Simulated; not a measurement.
# CuF₂

The computed numbers are results of r²SCAN, scalar-relativistic (collinear spin) in a plane-wave PAW code at 500 eV, Γ-centred 10×6×6 mesh, 0.05 eV Gaussian smearing; PAW files: the program's generated set soft_2.

```
CELL_PARAMETERS angstrom
3.34371 0.00000 0.02859
0.00000 4.52338 0.00000
-2.75803 0.00000 4.52762
ATOMIC_POSITIONS crystal
Cu 0.00000 0.00000 0.00000
Cu 0.00000 0.50000 0.50000
F 0.24738 0.30121 0.29051
F 0.75262 0.80121 0.20949
F 0.75262 0.69879 0.70949
F 0.24738 0.19879 0.79051
```

The chain of runs began from a cell as deposited in COD, expanded in volume.

Magnetic state: antiferromagnetic, site spin moments Cu 0.74, -0.74 μB.

The run above is the reference. The same cell was run again with other input settings; several of them aren't fit for production, so the rows show the settings' effect and aren't properties of the material.

```tsv
keys changed	outcome	ΔE (meV/atom)	P (GPa)	gap on the mesh (eV)	cell moment (μB)	largest force component (eV/Å)	SCF iterations	rough core-seconds	new warnings
none (reference)	converged	0.0	0.1	1.26	0.00	0.001	–	–	–
basis.ecutwfc: 500 → "450 eV"	converged	1.7	0.1	1.26	0.00	0.001	15	120	cutoff below recommended
hamiltonian.dispersion: "d3bjatm"; scf.eigensolver.kind: "davidson"; basis.precision: "f64"; scf.occupations.width: 0.05 → 0.15	converged	–	-0.6	1.26	0.00	0.001	18	280	–
kpoints.mp_grid.shift: [0.5, 0.5, 0.5]	converged	0.0	0.1	1.30	0.00	0.001	15	170	–
basis.ecutwfc: 500 → "450 eV"; hamiltonian.xc: "r2scan" → "pbesol"; kpoints.mp_grid.grid: [10, 6, 6] → [7, 4, 4]	converged	–	0.0	0.29	0.00	0.052	18	24	–
basis.xc_grid: 3; scf.occupations.width: 0.05 → null; scf.occupations.method: "gaussian" → "tetrahedron_uncorrected"	converged	0.0	0.1	1.26	0.00	0.001	18	210	band table not solved further
scf.n_extra_bands: 2; scf.occupations.width: 0.05 → 0.15	converged	0.0	0.1	1.26	0.00	0.001	16	170	–
```

ΔE is the energy with the smearing extrapolated to zero. It is left out where the change alters the Hamiltonian or the spin treatment. The varied runs start from atomic densities (corrected by the program's trained start where that serves), with the default search for lower states unless a row changes it, while the reference went on from a saved state, so a magnet may end in another state whatever the setting.

(1) What happens with these changes: scf.lower_state_search: "off"; hamiltonian.dispersion: "d4"?

Answer:

(1) outcome converged, P (GPa) -0.7, gap on the mesh (eV) 1.26, cell moment (μB) 0.00, largest force component (eV/Å) 0.003, SCF iterations 17, rough core-seconds 200.

The pair part of a dispersion correction pulls inward (a three-body part mostly pushes out), and in metals and ionic crystals with large ions it often overbinds.

1 further run (cut off, refused for memory, with changed atoms or starts, or in doubt) is left out.

At this volume the pressure is 0.12 GPa; it isn't quite the equilibrium of this level of theory.

Of the reference: Kohn–Sham gaps of semilocal functionals lie under measured ones, often by a third or more. The run wasn't fully tested for a lower electronic state. Site moments are of spin, integrated over atomic spheres.

Hardware for the timed runs behind this: 4 threads of Arm Neoverse V2. The hosts were shared, and the program was a development build.
